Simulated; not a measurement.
Straining CrB

The calculation used DFT PBE, scalar-relativistic, plane waves, PAW. (420 eV cutoff, 12×6×12 k-mesh, Gaussian smearing of 0.10 eV, no spin polarisation)

The relaxed crystal:

```yaml
crystal:
  lattice:
    - [2.92461, 0.00000, 0.00000]
    - [0.00000, 7.83718, 0.00000]
    - [0.00000, 0.00000, 2.91413]
  atoms:
    - { symbol: Cr, position: [0.00000, 0.14528, 0.25000] }
    - { symbol: Cr, position: [0.50000, 0.35472, 0.75000] }
    - { symbol: Cr, position: [0.50000, 0.64528, 0.25000] }
    - { symbol: Cr, position: [0.00000, 0.85472, 0.75000] }
    - { symbol: B, position: [0.00000, 0.43542, 0.25000] }
    - { symbol: B, position: [0.50000, 0.06458, 0.75000] }
    - { symbol: B, position: [0.50000, 0.93542, 0.25000] }
    - { symbol: B, position: [0.00000, 0.56458, 0.75000] }
```

Deformation: all cell vectors scaled alike, the atoms relaxed, all within the symmetry that the strain leaves. Energies are extrapolated to zero smearing.

| strain (%) | ΔE (meV/atom) | a (Å) | b (Å) | c (Å) |
| --- | --- | --- | --- | --- |
| -6.0 | 308.0 | 2.749 | 7.367 | 2.739 |
| -4.0 | 128.1 | 2.808 | 7.524 | 2.798 |
| -2.0 | 30.0 | 2.866 | 7.680 | 2.856 |
| +0.0 | 0.0 | 2.925 | 7.837 | 2.914 |
| +2.0 | 26.5 | 2.983 | 7.994 | 2.972 |
| +4.0 | 99.3 | 3.042 | 8.151 | 3.031 |
| +6.0 | 209.6 | 3.100 | 8.307 | 3.089 |

**Question.** What stiffness (1/V) d²E/dε² at zero strain does a cubic fit over all points give?

**Answer.** A cubic fit gives (1/V) d²E/dε² = 2763 GPa at zero strain (nine times the bulk modulus at fixed shape).

Wall-clock times with 8 atoms in the input, where recorded: PBE single point, 27 s on one thread of Arm Neoverse V1; PBE relaxation (6 runs), 2.9 to 4.2 min each on one thread of Arm Neoverse N1. Launch command: `dft run input.yaml --threads 1 --pin off --max-ram 2560MiB --backend cpu --events-out ev --progress --plain --runs-dir out`. This isn't a like-for-like benchmark. The hosts were shared, and the program was a development build.
